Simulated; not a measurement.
## Band structure of ScSiAu

```xyz
6
Lattice="4.2120 0.0000 0.0000 -2.1060 3.6477 0.0000 0.0000 0.0000 6.8030" Properties=species:S:1:pos:R:3 pbc="T T T"
Sc    0.0000    0.0000    3.4015
Sc    0.0000    0.0000    0.0000
Si    0.0000    2.4318    2.0205
Si    0.0000    2.4318    4.7825
Au    2.1060    1.2159    1.4681
Au    2.1060    1.2159    5.3349
```

Atoms are numbered in the order listed.

The cell is COD entry 1510292, as deposited and not checked against the literature; nothing was relaxed.

Spin–orbit coupling is left out, though it moves levels of the heavy atoms by tenths of an eV or more.

Method: DFT, PBE, all-electron LAPW, scalar-relativistic.

The runs use a Γ-centred 8×8×5 k mesh, Fermi–Dirac smearing of 0.05 eV, basis error target 1 meV/atom, no spin polarisation.

Points in fractions of the reciprocal vectors of this cell: Γ (0, 0, 0), M (0.5, 0, 0), K (0.333, 0.333, 0), A (0, 0, 0.5), L (0.5, 0, 0.5), H (0.333, 0.333, 0.5). The path joins them by straight lines in the order Γ–M–K–Γ–A–L–H–A–L; legs that retrace an earlier one aren't tabulated. Energies are in eV from the Fermi level.

Task: Metal or insulator at this level of theory?

Result: No gap opens: metallic or semimetallic.

Task: Tabulate bands 63 to 69, counted from the lowest band of the run, along the path.

Result: 
```csv
k (1/Å),point,band 63,band 64,band 65,band 66,band 67,band 68,band 69
0.00,Γ,-1.56,-0.79,0.52,0.52,1.05,1.05,1.27
0.22,,-1.61,-0.55,-0.45,-0.20,0.51,1.06,1.09
0.43,,-2.04,-1.77,-1.22,-0.97,0.14,0.78,1.21
0.65,,-3.20,-2.06,-2.02,-1.59,0.10,0.64,1.33
0.86,M,-3.45,-2.40,-2.15,-1.80,0.09,0.61,1.29
0.99,,-3.51,-2.39,-2.32,-1.76,0.15,0.66,1.08
1.11,,-3.55,-2.58,-2.37,-1.68,0.27,0.79,0.90
1.23,,-3.59,-2.68,-2.41,-1.61,0.40,0.74,0.97
1.36,K,-3.61,-2.69,-2.44,-1.58,0.47,0.65,1.13
1.61,,-3.49,-2.82,-2.16,-1.46,0.29,0.83,0.85
1.86,,-2.56,-2.41,-1.35,-0.84,0.09,0.78,1.01
2.10,,-1.68,-0.73,-0.52,-0.30,0.42,1.05,1.07
2.35,Γ,-1.56,-0.79,0.52,0.52,1.05,1.05,1.27
2.47,,-1.51,-0.82,0.48,0.48,0.83,0.83,1.39
2.58,,-1.35,-1.03,0.24,0.24,0.70,0.70,0.88
2.70,,-1.14,-1.14,-0.09,-0.09,0.71,0.71,0.75
2.81,A,-1.02,-1.02,-0.27,-0.27,0.72,0.72,0.86
3.03,,-1.33,-1.26,-1.12,-0.69,0.69,0.93,1.03
3.25,,-1.96,-1.58,-1.52,-1.39,0.55,0.63,0.99
3.46,,-2.54,-2.07,-1.98,-1.04,0.43,0.54,1.13
3.68,L,-2.75,-2.34,-2.22,-0.74,0.27,0.69,1.26
3.80,,-2.85,-2.41,-2.31,-0.72,0.24,0.67,1.13
3.92,,-3.03,-2.88,-2.28,-0.67,0.14,0.61,1.06
4.05,,-3.44,-3.18,-2.28,-0.61,0.02,0.60,1.07
4.17,H,-3.76,-3.24,-2.28,-0.56,-0.04,0.61,1.03
4.42,,-2.99,-2.95,-2.19,-0.77,0.23,0.56,1.02
4.67,,-2.15,-2.07,-1.76,-1.18,0.63,0.65,0.83
4.92,,-1.49,-1.40,-1.17,-0.79,0.74,0.88,1.01
5.17,A,-1.02,-1.02,-0.27,-0.27,0.72,0.72,0.86
```

The run behind this (6 atoms in its input) took 1.9 min on 2 threads (processor not recorded). The program was a development build.
